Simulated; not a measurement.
SnO2: the effect of functional

SnO2:

```
Sn O
1.0
     1.62780    0.93981    4.83239
    -1.62780    0.93981    4.83239
     0.00000   -1.87962    4.83239
Sn O
1 2
Direct
  0.50000 0.50000 0.50000
  0.76283 0.76283 0.76283
  0.23717 0.23717 0.23717
```

Measurements of this composition are mostly on another form, of space group No. 136.

The cell isn't the ideal one: volume scaled by 1.02.

Alike in all runs:

```yaml
Program: an electronic-structure code
Task: single point
Potentials_or_basis: all-electron LAPW, scalar-relativistic
Cutoff: 348 eV (chosen from the basis error)
Basis_error_allowed: 0.002 eV/atom
k_mesh: 10 × 10 × 10
Occupations: fermi-dirac, width 0.05 eV
Spin: no spin polarisation
```

| functional | gap on the mesh (eV) | pressure (GPa) | largest force (eV/Å) |
| --- | --- | --- | --- |
| LDA | 1.66 | -11.4 | 0.86 |
| PBEsol | 1.75 | -7.6 | 0.59 |
| r2SCAN | ? | ? | ? |

Problem. What does the run with functional r2SCAN give?

Solution. gap on the mesh 2.30 eV; pressure -9.7 GPa; largest force 0.83 eV/Å.

Caveats: spin-orbit coupling is left out, which moves the levels of the heavy elements.

A k mesh can miss the band edges.

Runs at the PBE level aren't shown here.

Wall times with 3 atoms in the input: LDA single point, 26 s; PBEsol single point, 27 s; r2SCAN single point, 33 s. They ran on 2 threads of Intel Xeon at 2.7 GHz. The times give a sense of scale, and aren't a controlled comparison. The hosts were shared, and the program was a development build.
